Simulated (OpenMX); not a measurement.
Crystal: LiMnAs.

```xyz
6
Lattice="4.2630 0.0000 0.0000 0.0000 4.2630 0.0000 0.0000 0.0000 6.1790" Properties=species:S:1:pos:R:3 pbc="T T T"
As    2.1315    0.0000    1.4953
As    0.0000    2.1315    4.6837
Mn    2.1315    2.1315    0.0000
Mn    0.0000    0.0000    0.0000
Li    2.1315    2.1315    3.0895
Li    0.0000    0.0000    3.0895
```

- Program: OpenMX 3.8.5
- Task: single point
- Functional: PBE
- Potentials or basis: OpenMX 2013 PBE set, As7.0-s3p2d2, Mn6.0-s3p2d2, Li8.0-s3p2, grid cutoff 500 Ry
- k mesh: 7 × 7 × 5
- Occupations: fermi-dirac, width 0.05 eV
- Spin: collinear spin, ferromagnetic start
- Starting moments: [0.0, 0.0, 4.0, 4.0, 0.0, 0.0] μB

On this cell: pressure -1.4 GPa; largest force 0.381 eV/Å; net moment 8.36 μB per cell; site moments As -0.06; Mn +4.18; Li +0.06 μB; band gap on the k mesh none (metal or under the smearing width).

The same run follows on a disturbed copy (atoms moved at random, drawn with an rms of 0.05 Å):

```
CELL_PARAMETERS angstrom
4.26300 0.00000 0.00000
0.00000 4.26300 0.00000
0.00000 0.00000 6.17900
ATOMIC_POSITIONS crystal
As 0.50516 0.00087 0.22855
As 0.00765 0.50688 0.74838
Mn 0.49962 0.48671 0.00528
Mn 0.99931 0.00554 0.99946
Li 0.49969 0.50869 0.50068
Li 0.01052 0.00516 0.50060
```

**Question.** What does the disturbed cell give?

**Answer.** The energy (extrapolated to zero smearing) moves by +9.0 meV/atom; pressure -1.1 GPa; largest force 0.807 eV/Å; net moment 8.31 μB per cell; site moments As -0.07, -0.05; Mn +4.15, +4.16; Li +0.06 μB; band gap on the k mesh none (metal or under the smearing width).

Forces on the atoms (eV/Å):
```
As  -0.080 -0.278  0.215
As  -0.151 -0.068  0.790
Mn   0.083  0.416 -0.535
Mn   0.122 -0.110 -0.330
Li   0.096 -0.033 -0.070
Li  -0.048  0.027 -0.092
```

The forces don't sum to zero, so they hold noise of the program's grid.

Caveats: the basis of atomic orbitals isn't converged, which shifts pressures, moduli and gaps; only a ferromagnetic start was run, and an antiferromagnetic order may lie lower in energy.

Run times: of two timed runs behind this (PBE single point; inputs of 6 atoms), the shorter took 8.6 min of wall time and the longer 9 min, on one thread of Arm Neoverse V2. Launch command: `openmx LiMnAs.dat -nt 1 > LiMnAs.std`. The hosts were shared, so the times are rough.
